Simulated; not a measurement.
Runs of the program on Cd. Symmetry: P6_3/mmc, No. 194, hexagonal system. Conventional cell: a = 3.093 Å, b = 3.093 Å, c = 10.431 Å, α = 90.00°, β = 90.00°, γ = 120.00°. Cd (site symmetry -6m2) has 12 Cd at 3.09 to 3.16 Å as nearest neighbours. Around Cd (site symmetry -3m) lie 12 Cd at 3.09 to 3.16 Å.

```csv
level,pressure (GPa)
r2SCAN,0.2
LDA,-4.4
PBE,(a)
PBEsol,-1.7
```

Alike in all rows: task band structure; potentials or basis all-electron LAPW, scalar-relativistic; no spin polarisation; cell as given; k mesh 10 × 10 × 3; cutoff (eV) 189; smearing fermi-dirac 0.05 eV; basis error allowed 0.002 eV/atom.

Problem. Estimate the missing entries.

Solution. (a) 2.7.

Run times: 4 timed runs behind this (inputs of 4 atoms) needed 24 to 29 s of wall time each, on 2 threads of Arm Neoverse V1. The hosts were shared with other jobs. The program was a development build.
